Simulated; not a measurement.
# Nb2AlC (P6_3/mmc): equation of state

The task here is to estimate one member of a computed series from the others.

Method: DFT PBE, scalar-relativistic, plane waves, PAW.

## The system as given

The structure is hexagonal, space group P6_3/mmc (No. 194). The conventional cell has a = 3.116 Å, b = 3.116 Å, c = 13.948 Å, α = 90.00°, β = 90.00°, γ = 120.00°. Al (site symmetry -6m2) has 6 Nb at 2.88 Å and 6 Al at 3.12 Å as nearest neighbours. Nb (site symmetry 3m) is surrounded by 3 C at 2.19 Å. Around C (site symmetry -3m) lie 6 Nb at 2.19 Å.

Structure file:

```xyz
8
Lattice="3.1163 0.0000 0.0000 -1.5582 2.6988 0.0000 0.0000 0.0000 13.9482" Properties=species:S:1:pos:R:3 pbc="T T T"
Al    0.0000    1.7992   10.4612
Al    1.5582    0.8996    3.4871
Nb    0.0000    1.7992    1.2420
Nb    1.5582    0.8996    8.2161
Nb    1.5582    0.8996   12.7063
Nb    0.0000    1.7992    5.7321
C     0.0000    0.0000    0.0000
C     0.0000    0.0000    6.9741
```

An earlier run at PBE left this cell at 14.664 Å³/atom and 0.00 GPa (12×12×4 mesh).

Volume factors to run: 0.980, 1.020, 0.960, 1.040.

The first run:

Contents of input.yaml:

```yaml
crystal:
  lattice:
    - [3.0954239297, 0.0, 0.0]
    - [-1.5477119649, 2.6807157586, 0.0]
    - [0.0, 0.0, 13.8546034133]
  atoms:
    - { symbol: Al, position: [0.3333333333, 0.6666666667, 0.75] }
    - { symbol: Al, position: [0.6666666667, 0.3333333333, 0.25] }
    - { symbol: Nb, position: [0.3333333333, 0.6666666667, 0.0890409569] }
    - { symbol: Nb, position: [0.6666666667, 0.3333333333, 0.5890409569] }
    - { symbol: Nb, position: [0.6666666667, 0.3333333333, 0.9109590431] }
    - { symbol: Nb, position: [0.3333333333, 0.6666666667, 0.4109590431] }
    - { symbol: C, position: [0.0, 0.0, 0.0] }
    - { symbol: C, position: [0.0, 0.0, 0.5] }
basis:
  ecutwfc: 420
  ecutrho_ratio: 4
kpoints:
  mp_grid: { grid: [12, 12, 4] }
hamiltonian:
  xc: pbe
scf:
  occupations: { method: gaussian, width: 0.05 }
output:
  forces: true
  stress: true
  eigenvalues: true
relax:
  f_tol: 0.01
  max_steps: 40
  cell: { stress_tol: 0.1, fix: [volume] }
```

Command:

```sh
> dft run input.yaml --threads 2 --pin off --max-ram 5120MiB --backend cpu --events-out ev --progress --plain --runs-dir out
```

Steps of the session up to this table: Volume × 0.980; Volume × 1.020; Volume × 0.960; Scaling the volume by 1.040.

One of the session's tables, all rows but one given; the rest of the session is left out.

It belongs to the step «Energy and pressure against volume». 

| volume (Å³/atom) | energy (meV/atom) | pressure (GPa) |
| --- | --- | --- |
| 14.077 | 13.84 | 7.89 |
| 14.371 | 3.29 | 3.73 |
| 14.664 | 0.00 | 0.00 |
| 14.957 | ? | ? |
| 15.250 | 11.97 | -6.29 |

**Question.** Estimate the row for volume (Å³/atom) = 14.957.

Worked estimate for «energy (meV/atom)». A straight line through the neighbours (14.664, 0.00) and (15.250, 11.97) gives 0.00 + (11.97 − 0.00) × (14.957 − 14.664) / (15.250 − 14.664) = 5.99; a parabola fitted to 3 rows on both sides gives 2.89.

**Answer.** energy (meV/atom): 3.13; pressure (GPa): -3.31. In «energy (meV/atom)» the line misses by +2.86 and the parabola by -0.24.

Wall-clock times with 8 atoms in the input, where recorded: PBE fixed-volume relaxation (4 runs), 36 to 43 s each; PBE single point, 92 s. They ran on 2 threads of Intel Xeon Platinum 8259CL (Skylake/Cascade Lake). This isn't a like-for-like benchmark. The hosts were shared, so the times are rough. The program was a development build.
